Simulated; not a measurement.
Hf₃N₂: why energy differences converge before total energies

Theory: DFT PBEsol, scalar-relativistic, plane waves, PAW.

```xyz
5
Lattice="1.5940 0.9203 7.9653 -1.5940 0.9203 7.9653 0.0000 -1.8406 7.9653" Properties=species:S:1:pos:R:3 pbc="T T T"
Hf    0.0000    0.0000   23.8737
Hf    0.0000    0.0000   18.5650
Hf    0.0000    0.0000    5.3262
N     0.0000    0.0000    9.2600
N     0.0000    0.0000   12.0077
```

| Item | Value |
| --- | --- |
| Γ-centred k-mesh | 12×12×12 |
| occupation rule | Gaussian smearing, 0.1 eV |
| spin treatment | unpolarised |

A second cell has all atoms moved and the lattice slightly strained:

```yaml
crystal:
  lattice:
    - [1.56900, 0.90706, 7.83133]
    - [-1.58209, 0.95146, 7.82882]
    - [0.03190, -1.85257, 7.82939]
  atoms:
    - { symbol: Hf, position: [0.99734, 0.01183, 0.98683] }
    - { symbol: Hf, position: [0.78251, 0.76319, 0.78980] }
    - { symbol: Hf, position: [0.23174, 0.21972, 0.21299] }
    - { symbol: N, position: [0.40628, 0.39454, 0.35841] }
    - { symbol: N, position: [0.50390, 0.49292, 0.51257] }
```

It ran on a 10×10×10 mesh, another than the first cell's, which shifts the difference by nearly the same amount at every cutoff. Both were run at several values of the cutoff; energies per atom at zero smearing, errors against the largest value (600 eV), which isn't proved converged itself.

```csv
cutoff,"error, first cell (meV)","error, second cell (meV)"
200 eV,4660.14,4653.63
250 eV,977.39,975.95
300 eV,168.05,167.24
350 eV,33.57,32.94
420 eV,2.91,2.99
```

At the largest value the second cell lies 17.67 meV/atom above the first. What is the error of that difference at each value, and where does each quantity come within 1 meV/atom?

The error of the difference is the second cell's error less the first's:
```csv
cutoff,difference (meV),its error (meV)
200 eV,11.16,-6.51
250 eV,16.22,-1.44
300 eV,16.86,-0.81
350 eV,17.04,-0.62
420 eV,17.74,0.08
```

No value below the largest brings the first cell's total energy within 1 meV/atom, while the difference is there from 300 eV on. Most of the error cancels, by a factor of about 207 in the median. A missing short wave mostly misdescribes the region near each nucleus, which both cells share; what doesn't cancel comes largely from the change of volume and bonding.

6 further runs of this set aren't shown.

Cost: 12 runs of about 20 core-minutes in all, on Intel Xeon Processor @ 2.70GHz (shared hosts).